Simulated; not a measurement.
# AgI: stress in a strained cell

AgI is deformed so: zz strain of -1 %. What stress and forces result, by LAPW, PAW and all-electron datasets made for the crystal?

Program: an electronic-structure code. Level of theory: DFT LDA, scalar-relativistic. These are calculated values, not measurements.

## Step 1: The starting structure

The structure is hexagonal, space group P6_3mc (No. 186). Conventional cell: a = 4.580 Å, b = 4.580 Å, c = 7.510 Å, α = 90.00°, β = 90.00°, γ = 120.00°. Around Ag (site symmetry 3m) lie 4 I at 2.81 to 2.82 Å. Around I (site symmetry 3m) lie 4 Ag at 2.81 to 2.82 Å.

Structure file:

```xyz
4
Lattice="4.5800 0.0000 0.0000 -2.2900 3.9664 0.0000 0.0000 0.0000 7.5100" Properties=species:S:1:pos:R:3 pbc="T T T"
Ag    0.0000    2.6443    0.0000
Ag    2.2900    1.3221    3.7550
I     0.0000    2.6443    2.8163
I     2.2900    1.3221    6.5713
```

Atoms are numbered in the order of the input: Ag1, Ag2, I3, I4.

## Step 2: After the deformation

Space group P6_3mc before, P6_3mc after.

## Step 3: All-electron LAPW

Contents of input.yaml:

```yaml
crystal:
  lattice:
    - [4.5800015808, 0.0, 0.0]
    - [-2.2900007904, 3.9663977183, 0.0]
    - [0.0, 0.0, 7.4349]
  atoms:
    - { symbol: Ag, position: [0.3333333333, 0.6666666667, 0.0] }
    - { symbol: Ag, position: [0.6666666667, 0.3333333333, 0.5] }
    - { symbol: I, position: [0.3333333333, 0.6666666667, 0.375] }
    - { symbol: I, position: [0.6666666667, 0.3333333333, 0.875] }
kpoints:
  mp_grid: { grid: [8, 8, 4] }
  band_path:
    path:
      - [0.0, 0.0, 0.0]
      - [0.5, 0.0, 0.0]
      - [0.3333333333, 0.3333333333, 0.0]
      - [0.0, 0.0, 0.0]
      - [0.0, 0.0, 0.5]
      - [0.5, 0.0, 0.5]
      - [0.3333333333, 0.3333333333, 0.5]
      - [0.0, 0.0, 0.5]
      - [0.5, 0.0, 0.5]
    npoints: 5
scf:
  occupations: { method: fermi_dirac, width: 0.01 }
hamiltonian:
  xc: lda
  pseudopotentials: { kind: all_electron, lapw: { basis_error: 0.0005 } }
output:
  forces: true
  stress: true
  eigenvalues: true
```

On the command line:

```sh
$ dft run input.yaml --threads 1 --pin off --max-ram 6144MiB --backend cpu --events-out ev --progress --plain --runs-dir out
```

Standard output, shortened:

```text
LAPW: plane waves up to 8.480 Å⁻¹, error target 5.0e-4 eV per atom; small_component_spin mean_spin; Ag in spheres of 1.407 Å, 29 of its electrons in bands, Dirac shells []; I in spheres of 1.381 Å, 25 of its electrons in bands, Dirac shells []
[...]
Pseudopotentials: kind: all_electron
Pseudopotential: Ag, LAPW, valence charge 29, Koelling and Harmon's equation, gaussian nucleus
Pseudopotential: I, LAPW, valence charge 25, Koelling and Harmon's equation, gaussian nucleus
Functional definition: SPW92
[...]
Crystal: 4 atoms, lattice volume = 135.063 Å³
Basis set: ecut = 273.9680417263046 eV, 1389 PW (Γ), exchange–correlation at level 2
Bands: 65, of which v1, the nominal top of the filled ones, is band 54 counted from 1 (53 counted from 0)
Symmetry: 12 space group operations
Space group: P63mc (ITA 186), of the structure as read, at distance tolerance 5.1e-5 Å
k-points: 30 of 256 (time reversal used)
[...]
SCF iter   1: F=—  HF=-676018.860741 eV  |F-HF|=—  |Δ(HF+E_count)|=         —  Δρ=1.11e-2  dr2=2.03e-1  ethr=1.85e-4  ⟨swp⟩=3.0  Hψ=12358  notcnv=0
[...]
the basis was enlarged: its passes take 85.9 KiB over the memory plan, 1 of 1 planned eigensolver slots
[...]
SCF iter   9: F=-676018.648234 eV  HF=-676018.648234 eV  |F-HF|=6.05e-9  |Δ(HF+E_count)|=   1.32e-7  Δρ=2.92e-6  dr2=2.18e-8  ethr=2.02e-10  ⟨swp⟩=3.0  Hψ=5700  notcnv=0
[...]
NSCF: frozen V_eff on 41 k-points
SCF converged after 9 iterations
Free energy (F): -676018.648234 eV
[...]
E sigma→0 (E₀):  -676018.648234 eV
Fermi energy:    8.561931 eV
[...]
--- Forces (eV/Å), atoms counted from 1 ---
  atom   1  Ag     0.00000000     0.00000000    -0.03176385
  atom   2  Ag    -0.00000000    -0.00000000    -0.03176385
  atom   3  I      0.00000000     0.00000000     0.03176198
  atom   4  I      0.00000000    -0.00000000     0.03176198
[...]
--- Stress (GPa, compression-positive) ---
       -2.053797       0.000000       0.000000
        0.000000      -2.053797       0.000000
        0.000000      -0.000000      -1.695670
  P = ⅓ Tr σ = -1.9344 GPa (-19.344 kbar)
--- Band table (eV; the first three rows and the last of 30) ---
[...]
```

It took 2.9 min on 1 thread of Arm Neoverse V1, shared host; peak memory 0.61 GiB.

Read from it: pressure -1.93 GPa; gap 1.09 eV, direct at Γ; largest force 0.032 eV/Å.

## Step 4: Frozen-core PAW

Contents of input.yaml:

```yaml
crystal:
  lattice:
    - [4.5800015808, 0.0, 0.0]
    - [-2.2900007904, 3.9663977183, 0.0]
    - [0.0, 0.0, 7.4349]
  atoms:
    - { symbol: Ag, position: [0.3333333333, 0.6666666667, 0.0] }
    - { symbol: Ag, position: [0.6666666667, 0.3333333333, 0.5] }
    - { symbol: I, position: [0.3333333333, 0.6666666667, 0.375] }
    - { symbol: I, position: [0.6666666667, 0.3333333333, 0.875] }
kpoints:
  mp_grid: { grid: [8, 8, 4] }
scf:
  occupations: { method: fermi_dirac, width: 0.01 }
hamiltonian:
  xc: lda
  pseudopotentials: { kind: paw }
output:
  forces: true
  stress: true
  eigenvalues: true
  efg: { contact_densities: true }
```

On the command line:

```sh
$ dft run input.yaml --threads 1 --pin off --max-ram 6144MiB --backend cpu --events-out ev --progress --plain --runs-dir out
```

Standard output, shortened:

```text
Ag, I: output.efg is read without spin–orbit coupling, which moves field gradients at and beside such atoms by some per cent and up to a factor of two; PAW files take it under magnetization.noncollinear and magnetization.spin_orbit
[...]
Pseudopotentials: kind: paw
Pseudopotential: Ag, paw, valence charge 19, recommended cutoff 420 eV (normal)
Pseudopotential: I, paw, valence charge 17, recommended cutoff 420 eV (normal)
[... 1 set-up line as earlier in the session ...]
[...]
Crystal: 4 atoms, lattice volume = 135.063 Å³
Basis set: ecut = 420 eV, 2635 PW (Γ)
Bands: 44, of which v1, the nominal top of the filled ones, is band 36 counted from 1 (35 counted from 0)
[... 2 set-up lines as earlier in the session ...]
k-points: 30 of 256 (time reversal used)
[...]
--- Stress (GPa, compression-positive) ---
       -2.060077       0.000000       0.000000
        0.000000      -2.060077      -0.000000
        0.000000       0.000000      -1.701846
  P = ⅓ Tr σ = -1.9407 GPa (-19.407 kbar)
--- PAW observables at the nuclei: V_zz in 10²¹ V/m², potentials from the cell's mean, atoms counted from 1 ---
  atom   1  Ag V_zz =    -0.248422   η = 0.0000   by run symmetry: allowed
            electrostatic potential = -7473.826704 V   contact ρ = 944515.539657 e/Å³
  atom   2  Ag V_zz =    -0.248422   η = 0.0000   by run symmetry: allowed
            electrostatic potential = -7473.826704 V   contact ρ = 944515.539657 e/Å³
  atom   3  I  V_zz =    +0.188251   η = 0.0000   by run symmetry: allowed
            electrostatic potential = -8887.405385 V   contact ρ = 1597653.425130 e/Å³
  atom   4  I  V_zz =    +0.188251   η = 0.0000   by run symmetry: allowed
            electrostatic potential = -8887.405385 V   contact ρ = 1597653.425130 e/Å³
--- Band table (eV; the first three rows and the last of 30) ---
[...]
```

It took 16 s on 1 thread of Arm Neoverse V1, shared host; peak memory 0.42 GiB.

Read from it: pressure -1.94 GPa; gap on the k mesh 1.09 eV; largest force 0.032 eV/Å; Vzz Ag1 -0.25 (η = 0.00), I3 0.19 (η = 0.00) (10²¹ V/m²).

## Step 5: All-electron PAW on datasets made for the crystal

input.yaml, as its differences from that of step 4:

```diff
@@ -16,3 +16,3 @@
   xc: lda
-  pseudopotentials: { kind: paw }
+  pseudopotentials: { kind: all_electron, datasets: crystal }
 output:
```

On the command line:

```sh
$ dft run input.yaml --threads 1 --pin off --max-ram 6144MiB --backend cpu --events-out ev --progress --plain --runs-dir out
```

Standard output:

```text
hamiltonian.pseudopotentials.datasets: crystal makes datasets for this crystal and solves the spheres of its atoms anew in each pass: cutoff 240.0 eV, the density's 960.0 eV; for an error of 0.50 meV an atom under PBE, 2.0 meV for the cell; an energy difference from a run of another recipe may be off by several times the error for the cell, under r2SCAN by more, where some 0.1 meV an atom stays at smaller errors; Ag in spheres of 1.376 Å, 11 of its electrons in bands, 8 on its site; I in spheres of 1.376 Å, 7 of its electrons in bands, 10 on its site; only band paths and densities of states list, in semicore columns, the levels of the semicore shells that are solved separately: 4s of Ag, 4p of Ag, 4d of I
Ag, I: output.efg is read without spin–orbit coupling, which moves field gradients at and beside such atoms by some per cent and up to a factor of two; PAW files take it under magnetization.noncollinear and magnetization.spin_orbit
Engine: dft
[... 1 set-up line as earlier in the session ...]
Pseudopotential: Ag, paw, valence charge 19, recommended cutoff 240 eV (normal), Koelling and Harmon's equation, gaussian nucleus
Pseudopotential: I, paw, valence charge 17, recommended cutoff 240 eV (normal), Koelling and Harmon's equation, gaussian nucleus
[... 1 set-up line as earlier in the session ...]
  exchange = slater_x
  correlation = pw_c
Crystal: 4 atoms, lattice volume = 135.063 Å³
Basis set: ecut = 240 eV, 1105 PW (Γ)
Bands: 22, of which v1, the nominal top of the filled ones, is band 18 counted from 1 (17 counted from 0)
[... 2 set-up lines as earlier in the session ...]
k-points: 30 of 256 (time reversal used)
Non-local potential: Ag, projectors of the file, l = 0: 1, l = 1: 1, l = 2: 2
Non-local potential: I, projectors of the file, l = 0: 1, l = 1: 1
PAW form: soft (Blöchl's): semilocal exchange-correlation on the pseudo side does not see the compensation charge
PAW one-centre angular grid: Ag, 590 points (default); XC on its mesh's 1875 points in the sphere
PAW one-centre angular grid: I, 110 points (default); XC on its mesh's 1859 points in the sphere
Initial density: superposition of atomic densities (neutral atoms: chi_scale 0, normalization atom)
Initial wavefunctions: pseudopotential atomic-orbital guess
Functional: x = slater, c = lda
iter 1 solved again at ethr=3.75e-3 eV; its pass at ethr=1.00e-1 eV (dr2=1.35e0 eV) is discarded
SCF iter   1: F=—  HF=-676018.998416 eV  |F-HF|=—  |Δ(HF+E_count)|=         —  Δρ=2.56e-2  dr2=1.12e0  ethr=3.75e-3  ⟨swp⟩=5.0  Hψ=3653  notcnv=0
preconditioner: auto → Resta (q_TF=auto, 2.189 Å⁻¹)  ε∞=6.9  [insulator: Δε(μ)=0.876 eV  Ē_g=7.917 eV  σ=0.010 eV  W_gap=1.00  n_scr=22 (ndim 8)  ℏωp=19.2 eV  f_vac=0.042  D(μ)=0.00/eV (n_scr^D=0)  ε∞_Penn≈6.9]
iter 2 solved again at ethr=3.01e-4 eV; its pass at ethr=3.12e-3 eV (dr2=1.08e-1 eV) is discarded
SCF iter   2: F=—  HF=-676018.720672 eV  |F-HF|=—  |Δ(HF+E_count)|=   2.78e-1  Δρ=8.06e-3  dr2=1.05e-1  ethr=3.01e-4  ⟨swp⟩=2.9  Hψ=3004  notcnv=0  defer=7
SCF iter   3: F=—  HF=-676018.648886 eV  |F-HF|=—  |Δ(HF+E_count)|=   7.18e-2  Δρ=3.28e-3  dr2=1.90e-2  ethr=2.93e-4  ⟨swp⟩=2.2  Hψ=1325  notcnv=0  defer=1
SCF iter   4: F=—  HF=-676018.647907 eV  |F-HF|=—  |Δ(HF+E_count)|=   9.80e-4  Δρ=1.96e-3  dr2=4.40e-3  ethr=5.28e-5  ⟨swp⟩=4.0  Hψ=1958  notcnv=0  defer=14
SCF iter   5: F=—  HF=-676018.648833 eV  |F-HF|=—  |Δ(HF+E_count)|=   9.27e-4  Δρ=9.56e-4  dr2=1.21e-3  ethr=1.22e-5  ⟨swp⟩=2.4  Hψ=1331  notcnv=0  defer=1
SCF iter   6: F=—  HF=-676018.648664 eV  |F-HF|=—  |Δ(HF+E_count)|=   1.69e-4  Δρ=2.27e-4  dr2=6.67e-5  ethr=3.35e-6  ⟨swp⟩=3.0  Hψ=1741  notcnv=0
SCF iter   7: F=—  HF=-676018.648713 eV  |F-HF|=—  |Δ(HF+E_count)|=   4.93e-5  Δρ=1.03e-4  dr2=1.58e-5  ethr=1.85e-7  ⟨swp⟩=3.0  Hψ=1335  notcnv=0
SCF iter   8: F=—  HF=-676018.648716 eV  |F-HF|=—  |Δ(HF+E_count)|=   2.65e-6  Δρ=2.15e-5  dr2=7.21e-7  ethr=4.38e-8  ⟨swp⟩=3.0  Hψ=1461  notcnv=0
SCF iter   9: F=—  HF=-676018.648716 eV  |F-HF|=—  |Δ(HF+E_count)|=   7.15e-7  Δρ=7.80e-6  dr2=1.38e-7  ethr=2.00e-9  ⟨swp⟩=3.0  Hψ=1387  notcnv=0
SCF iter  10: F=-676018.648717 eV  HF=-676018.648717 eV  |F-HF|=2.44e-9  |Δ(HF+E_count)|=   2.35e-8  Δρ=1.58e-6  dr2=5.37e-9  ethr=3.84e-10  ⟨swp⟩=2.9  Hψ=1295  notcnv=0
SCF 1 converged in 10 iterations: F = -676018.648717 eV  dr2 = 5.37e-9
  Residual-converged pass: ⟨swp⟩=3.6  Hψ=1689  notcnv=0  max |occ|·‖R‖ = 6.6e-6 eV (tolerance 6.7e-6 eV)  dr2=5.01e-9  dr2_onsite=2.78e-9  max |Δocc| = 0.0e0
SCF converged after 10 iterations
Free energy (F): -676018.648717 eV
Harris-Foulkes:  -676018.648717 eV  (|F-HF|=2.44e-9)
Internal energy: -676018.648717 eV  (E = F + TS)
E sigma→0 (E₀):  -676018.648717 eV
Past the cutoff: the bands carry plane waves up to 1.75 times it, of which those up to 1.5 times it add -0.000355 eV an atom, each by itself; the spheres take 0.000536 eV an atom off the energy for waves past 1.75 times it
By the cutoff:   a pressure is off by up to 0.007 GPa (1.2 times the spheres' own share and the shells' term, over an atom's volume, and 0.004 GPa: a bound that held against runs at twice the plane waves)
Past the cutoffs: a stress includes 0.0008 GPa for waves and charges beyond them, in addition to the slope of what the spheres take
In the spheres:  the bands' charges fall short by 1.0e-6 e at most (sound up to 1e-3), those of shells solved beside the bands by 1.8e-7 e (sound up to 5e-4)
Fermi energy:    8.561935 eV
--- Per-component energies (eV) ---
  The terms above E_closure are by the made datasets' own strengths, without shells solved beside the bands.
--- Forces (eV/Å), atoms counted from 1 ---
  atom   1  Ag    -0.00000000     0.00000000    -0.03176902
  atom   2  Ag    -0.00000000    -0.00000000    -0.03176902
  atom   3  I     -0.00000000    -0.00000000     0.03178002
  atom   4  I     -0.00000000     0.00000000     0.03178002
  max |Σ_I F_I| component: 2.20e-5 eV/Å
--- Stress (GPa, compression-positive) ---
       -2.054867       0.000000       0.000000
        0.000000      -2.054867      -0.000000
        0.000000      -0.000000      -1.696751
  P = ⅓ Tr σ = -1.9355 GPa (-19.355 kbar)
  It holds what live shells' own plane waves past their cutoff add
--- PAW observables at the nuclei: V_zz in 10²¹ V/m², potentials from the cell's mean, atoms counted from 1 ---
  atom   1  Ag V_zz =    -0.249720   η = 0.0000   by run symmetry: allowed
            electrostatic potential = -7469.669410 V   contact ρ = 944496.523396 e/Å³
  atom   2  Ag V_zz =    -0.249720   η = 0.0000   by run symmetry: allowed
            electrostatic potential = -7469.669410 V   contact ρ = 944496.523396 e/Å³
  atom   3  I  V_zz =    +0.179389   η = 0.0000   by run symmetry: allowed
            electrostatic potential = -8883.106116 V   contact ρ = 1597423.705413 e/Å³
  atom   4  I  V_zz =    +0.179389   η = 0.0000   by run symmetry: allowed
            electrostatic potential = -8883.106116 V   contact ρ = 1597423.705413 e/Å³
--- Band table (eV; the first three rows and the last of 30) ---
  k-point 0: bands = ["-4.9754", "-4.6627", "3.6951", "3.7073", "3.7073", "3.7136", "3.8522", "3.8522", "4.7982", "4.7982", "4.8996", "4.8996", "4.9985", "7.2532", "7.2532", "7.9559", "8.0129", "8.0129", "9.1040", "10.4058"]
  k-point 1: bands = ["-4.9314", "-4.7105", "3.6288", "3.6499", "3.7231", "3.7231", "3.8247", "3.8247", "4.8175", "4.8175", "4.8902", "4.8902", "5.3921", "7.2465", "7.3581", "7.3581", "7.8945", "7.8945", "9.8236", "10.4622"]
  k-point 2: bands = ["-4.8229", "-4.8229", "3.5870", "3.5870", "3.7682", "3.7682", "3.7682", "3.7682", "4.8586", "4.8586", "4.8586", "4.8586", "6.2511", "6.2511", "7.6196", "7.6196", "7.6196", "7.6196", "10.4538", "10.4538"]
  k-point 29: bands = ["-4.5983", "-4.5983", "3.6070", "3.6070", "3.8872", "3.8872", "4.1052", "4.1052", "4.8099", "4.8099", "5.0344", "5.0344", "5.1635", "5.1635", "6.0728", "6.0728", "6.8516", "6.8516", "11.7442", "11.7442"]
```

Wall time 22 s (1 thread of Arm Neoverse V1, shared host); peak memory 0.65 GiB.

Read from it: pressure -1.94 GPa; gap on the k mesh 1.09 eV; largest force 0.032 eV/Å; Vzz Ag1 -0.25 (η = 0.00), I3 0.18 (η = 0.00) (10²¹ V/m²).

## Step 6: Side by side

Stress (GPa, compression positive):

```csv
method,xx,yy,zz,yz,xz,xy
LAPW,-2.05,-2.05,-1.70,0.00,0.00,0.00
PAW,-2.06,-2.06,-1.70,0.00,0.00,0.00
crystal datasets,-2.05,-2.05,-1.70,0.00,0.00,0.00
```

Forces (eV/Å):

```
atom  LAPW x  LAPW y  LAPW z  PAW x  PAW y   PAW z  crystal datasets x  crystal datasets y  crystal datasets z
 Ag1   0.000   0.000  -0.032  0.000  0.000  -0.032               0.000               0.000              -0.032
 Ag2   0.000   0.000  -0.032  0.000  0.000  -0.032               0.000               0.000              -0.032
  I3   0.000   0.000   0.032  0.000  0.000   0.032               0.000               0.000               0.032
  I4   0.000   0.000   0.032  0.000  0.000   0.032               0.000               0.000               0.032
```

```
          method  pressure (GPa)  gap on the k mesh (eV)  largest force (eV/Å)  Vzz Ag1 (10²¹ V/m²)  Vzz I3 (10²¹ V/m²)  SCF cycles, all passes
            LAPW           -1.93                    1.09                 0.032                    –                   –                       9
             PAW           -1.94                    1.09                 0.032                -0.25                0.19                       7
crystal datasets           -1.94                    1.09                 0.032                -0.25                0.18                      10
```

## Step 7: Results

| quantity | value |
| --- | --- |
| pressure | LAPW -1.93, PAW -1.94, crystal datasets -1.94 GPa |
| largest shear or deviatoric stress (LAPW) | 0.24 GPa |

**Reading.** The largest part of the stress beyond the pressure is 0.24 GPa in size, in the zz component; the atoms are carried along and not relaxed. No run of the undeformed cell stands beside it, so the pressure holds what the given cell had before the change. PAW: stress within 0.01 GPa of LAPW, forces within 1 meV/Å. Crystal datasets: stress within 0.01 GPa of LAPW, forces within 1 meV/Å. Spin-orbit coupling is left out, though the cell holds I; in elements this heavy it can shift bands and gaps by tenths of an eV.

These are semilocal Kohn-Sham gaps, which aren't the measured quantity. Such gaps usually fall short of the measured ones; spin-orbit coupling, left out here, narrows gaps with I, so the two errors partly cancel.
